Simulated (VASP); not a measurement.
# CuI (P6_3mc) in VASP: electric field gradients with PBE

Aim: the electric field gradients of CuI with PBE.

All numbers are computed with VASP 6.6.1; they aren't measurements. Logs are shortened: lines on timing, memory, paths and dates and some standing lists are left out, and cuts for length are marked.

**1. Starting point**

Symmetry: P6_3mc, No. 186, hexagonal system. Conventional cell: a = 4.244 Å, b = 4.244 Å, c = 6.988 Å, α = 90.00°, β = 90.00°, γ = 120.00°. Cu (site symmetry 3m) has 4 I at 2.59 to 2.61 Å as nearest neighbours. Around I (site symmetry 3m) lie 4 Cu at 2.59 to 2.61 Å.

Measurements of this composition are mostly on another form, of space group No. 216.

**2. Electric field gradients, PBE**

The input, INCAR:

```
SYSTEM = CuI
ALGO = Normal ; EDIFF = 1E-8
ENCUT = 520 ; GGA = PE
ISIF = 2 ; ISMEAR = -1
LASPH = .TRUE. ; LCHARG = .FALSE.
LEFG = .TRUE. ; LREAL = .FALSE.
LWAVE = .FALSE. ; NBANDS = 26
NELM = 100 ; PREC = Accurate
SIGMA = 0.02
```

The input, KPOINTS:

```
k-points
0
G
  7 7 4
  0 0 0
```

The input, POSCAR:

```
CuI
1.0
    4.2436967527      0.0000000000      0.0000000000
   -2.1218483763      3.6751491938      0.0000000000
    0.0000000000      0.0000000000      6.9883561500
Cu I
2 2
Direct
    0.6666666667      0.3333333333      0.8726787200
    0.3333333333      0.6666666667      0.3726787200
    0.6666666667      0.3333333333      0.5023212800
    0.3333333333      0.6666666667      0.0023212800
```

Potentials or basis: VASP PAW PBE potentials, release 64 (Cu, I).

Command:

```
cat potpaw_PBE.64/Cu/POTCAR potpaw_PBE.64/I/POTCAR > POTCAR
mpirun -np 1 vasp_std > vasp.out
```

OUTCAR:

```text
SYSTEM = CuI
   EDIFF = 1E-8
   ENCUT = 520
   GGA = PE
   ISIF = 2
   ISMEAR = -1
   LASPH = .TRUE.
   LREAL = .FALSE.
   NELM = 100
   PREC = Accurate

 ion  position               nearest neighbor table
   1  0.667  0.333  0.873-   3 2.59   4 2.61   4 2.61   4 2.61
   2  0.333  0.667  0.373-   4 2.59   3 2.61   3 2.61   3 2.61
   3  0.667  0.333  0.502-   1 2.59   2 2.61   2 2.61   2 2.61
   4  0.333  0.667  0.002-   2 2.59   1 2.61   1 2.61   1 2.61

  LATTYP: Found a hexagonal cell.
 ALAT       =     4.2436967527
 C/A-ratio  =     1.6467614340

  Lattice vectors:

 A1 = (   4.2436967527,   0.0000000000,   0.0000000000)
 A2 = (  -2.1218483763,   3.6751491938,   0.0000000000)
 A3 = (   0.0000000000,   0.0000000000,   6.9883561500)

Analysis of symmetry for initial positions (statically):
=====================================================================
 Subroutine PRICEL returns:
 Original cell was already a primitive cell.

 Routine SETGRP: Setting up the symmetry group for a
 hexagonal supercell.

 Subroutine GETGRP returns: Found 12 space group operations
 (whereof  6 operations were pure point group operations)
 out of a pool of 24 trial point group operations.

The static configuration has the point symmetry C_3v.
 The point group associated with its full space group is C_6v.

Analysis of symmetry for dynamics (positions and initial velocities):
=====================================================================
 Subroutine PRICEL returns:
 Original cell was already a primitive cell.

 Routine SETGRP: Setting up the symmetry group for a
 hexagonal supercell.

 Subroutine GETGRP returns: Found 12 space group operations
 (whereof  6 operations were pure point group operations)
 out of a pool of 24 trial point group operations.

The dynamic configuration has the point symmetry C_3v.
 The point group associated with its full space group is C_6v.

 Subroutine INISYM returns: Found 12 space group operations
 (whereof  6 operations are pure point group operations),
 and found     1 'primitive' translations

----------------------------------------------------------------------------------------

                                     Primitive cell
[... 139 lines left out ...]
  free energy    TOTEN  =       -11.09903506 eV

  energy without entropy =      -11.09903506  energy(sigma->0) =      -11.09903506

 E-fermi :   5.0886     XC(G=0):  -9.0375

 val. band max:        4.6697332712   @ k =   0.0000   0.0000   0.0000
 cond. band min:       5.9165596337   @ k =   0.0000   0.0000   0.0000
 fundamental gap:      1.2468263625
 Fermi energy:         5.0886133937

 k-point     1 :       0.0000    0.0000    0.0000
  band No.  band energies     occupation
      1      -9.4563      2.00000
      2      -8.8747      2.00000
      3      -1.0833      2.00000
      4       0.9045      2.00000
      5       0.9837      2.00000
      6       0.9837      2.00000
[... 685 lines left out ...]
     25      11.7926      0.00000
     26      11.7926      0.00000

------------------------ aborting loop because EDIFF is reached ----------------------------------------

  FORCE on cell =-STRESS in cart. coord.  units (eV):
  Direction    XX          YY          ZZ          XY          YZ          ZX
  --------------------------------------------------------------------------------------
  -------------------------------------------------------------------------------------
  Total        0.8212982      0.8212982      1.0596149      0.0000000      0.0000000      0.0000000
  in kB       12.0730534     12.0730534     15.5762998      0.0000000      0.0000000      0.0000000
  external PRESSURE =      13.2408022 kB  Pullay stress =       0.0000000 kB

 VOLUME and BASIS-vectors are now :
 -----------------------------------------------------------------------------
  energy-cutoff  :      520.00
  volume of cell :      108.99
      direct lattice vectors                 reciprocal lattice vectors
     4.243696753  0.000000000  0.000000000     0.235643605  0.136048899  0.000000000
    -2.121848376  3.675149194  0.000000000     0.000000000  0.272097797  0.000000000
     0.000000000  0.000000000  6.988356150     0.000000000  0.000000000  0.143095168

 POSITION                                       TOTAL-FORCE (eV/Angst)
 -----------------------------------------------------------------------------------
      2.12185      1.22505      6.09859         0.000000     -0.000000      0.045221
     -0.00000      2.45010      2.60441        -0.000000      0.000000      0.045221
      2.12185      1.22505      3.51040        -0.000000     -0.000000     -0.045221
     -0.00000      2.45010      0.01622         0.000000     -0.000000     -0.045221
 -----------------------------------------------------------------------------------
    total drift:                               -0.000000     -0.000000      0.000330

  FREE ENERGIE OF THE ION-ELECTRON SYSTEM (eV)
  ---------------------------------------------------
  free  energy   TOTEN  =       -11.0990350631 eV

  energy  without entropy=      -11.0990350631  energy(sigma->0) =      -11.09903506

 Electric field gradients (V/A^2)
---------------------------------------------------------------------
 ion       V_xx      V_yy      V_zz      V_xy      V_xz      V_yz
---------------------------------------------------------------------
   1       1.468     1.472    -2.940     0.004    -0.000     0.000
   2       1.468     1.472    -2.940     0.004     0.000    -0.000
   3      -9.553    -9.553    19.106    -0.000     0.000    -0.000
   4      -9.553    -9.553    19.106    -0.000    -0.000     0.000
---------------------------------------------------------------------

 Electric field gradients after diagonalization (V/A^2)
 (convention: |V_zz| > |V_xx| > |V_yy|)
----------------------------------------------------------------------
 ion       V_xx      V_yy      V_zz     asymmetry (V_yy - V_xx)/ V_zz
----------------------------------------------------------------------
   1       1.474     1.466    -2.940       0.003
   2       1.474     1.466    -2.940       0.003
   3      -9.553    -9.553    19.106       0.000
   4      -9.553    -9.553    19.106       0.000
----------------------------------------------------------------------

           NMR quadrupolar parameters

 Cq : quadrupolar parameter    Cq=e*Q*V_zz/h
 eta: asymmetry parameters     (V_yy - V_xx)/ V_zz
 Q  : nuclear electric quadrupole moment in mb (millibarn)
----------------------------------------------------------------------
 ion       Cq(MHz)       eta       Q (mb)
----------------------------------------------------------------------
   1      -0.007       0.003       1.000
   2      -0.007       0.003       1.000
   3       0.046       0.000       1.000
   4       0.046       0.000       1.000
----------------------------------------------------------------------
```

stdout:

```text
POSCAR found type information on POSCAR CuI
 POSCAR found :  2 types and       4 ions
 scaLAPACK will be used
 LDA part: xc-table for (Slater+PW92), standard interpolation
 POSCAR, INCAR and KPOINTS ok, starting setup
 FFT: planning ... GRIDC
 FFT: planning ... GRID_SOFT
 FFT: planning ... GRID
 WAVECAR not read
 entering main loop
ion   1

ion   2

ion   3

ion   4
```

Wall time 57 s (1 thread of Intel Xeon Platinum 8488C (Sapphire Rapids), shared host); peak memory 0.24 GiB.

What came out:

```
Free energy            : -11.0990 eV
Pressure               : 1.3 GPa
Largest force          : 0.045 eV/Å
Band gap on the k mesh : 1.25 eV, direct
```

Forces on the atoms (eV/Å):
```
Cu   0.000  0.000  0.045
Cu   0.000  0.000  0.045
I    0.000  0.000 -0.045
I    0.000  0.000 -0.045
```

Levels at points of the mesh, in eV from the valence-band top:
```
           k point  band 16  band 17  band 18  band 19  band 20  band 21
(0.00, 0.00, 0.00)    -0.07     0.00     0.00     1.25     2.10     4.85
(0.00, 0.00, 0.50)    -0.41    -0.41    -0.41     2.40     2.40     5.26
```

Electric field gradients, principal values (V/Å²):
| atom | Vxx | Vyy | Vzz |
| --- | --- | --- | --- |
| 1 Cu | 1.466 | 1.474 | -2.940 |
| 2 Cu | 1.466 | 1.474 | -2.940 |
| 3 I | -9.553 | -9.553 | 19.106 |
| 4 I | -9.553 | -9.553 | 19.106 |

Caveat: spin-orbit coupling is left out, which moves the levels of the heavy elements. As with any semilocal functional, this PBE gap is likely too small.
